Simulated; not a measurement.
Property card for BiTeBr

Level of theory: DFT r2SCAN, scalar-relativistic, plane waves, PAW.

Settings: cutoff 500 eV, Γ-centred mesh 6×6×4 on the computed 3-atom cell, Gaussian smearing of 0.02 eV; no spin polarisation.

The structure is relaxed at this level of theory with its symmetry kept. Whether it is the stable form of this composition wasn't checked.

```xyz
3
Lattice="4.3194 0.0000 0.0000 -2.1597 3.7407 0.0000 0.0000 0.0000 6.8381" Properties=species:S:1:pos:R:3 pbc="T T T"
Bi    0.0000    0.0000    0.0453
Te    0.0000    2.4938    1.7710
Br    2.1597    1.2469    5.0219
```

| Quantity | Value |
| --- | --- |
| Space group | P3m1 (No. 156) |
| Volume per atom | 36.83 Å³ |
| Formation energy from the elements' standard states (Br, Hg as crystals; uncorrected) | -0.560 eV/atom |
| Generalised Kohn–Sham band gap | 1.53 eV, indirect from (-0.073, 0.036, -0.500) to A |
| Löwdin character of the top 1 eV of the valence band | Te 5p 53 %, Br 4p 29 %, Bi 6p 10 % |
| Löwdin character of the lowest 1 eV of the conduction band | Bi 6p 61 %, Te 5p 21 %, unprojected 4 % |
| Electron masses at the edge by Cartesian direction of the standard setting (m_e; degenerate bands sorted by energy; no spin-orbit coupling) | x: 0.16; y: 0.16; z: 0.87 |
| Hole masses at the edge by Cartesian direction of the standard setting (m_e; degenerate bands sorted by energy; no spin-orbit coupling) | x: 0.55; y: 2.6; z: 0.87 |
| Electronic dielectric constant xx, yy, zz of the standard setting (independent particles) | 10.4, 10.4, 8.3 |
| Bader charges (e) | Bi (1 in the cell) 1.01, Te (1 in the cell) -0.42, Br (1 in the cell) -0.59 |

Spin-orbit coupling is left out, which matters for the bands of heavy elements. Each cell of BiTeBr holds layers, and where no dispersion correction was added their binding is poorly described.

Time and hardware: 14 of the runs behind this (inputs of 2 to 4 atoms) took 19 s to 6.2 min of wall time each (median 2.3 min), on one thread of Intel Xeon at 2.5 GHz (Skylake/Cascade Lake), where recorded. Of these: r2SCAN fixed-volume relaxation (7 runs), 1.9 to 2.9 min each; r2SCAN single point, 2.7 min; r2SCAN cell relaxation, 2.7 min. Launch command of the longest: `dft run input.yaml --threads 1 --pin off --max-ram 2560MiB --backend cpu --events-out ev --progress --plain --runs-dir out`. This isn't a like-for-like benchmark. Some hosts were shared, and the program was a development build.
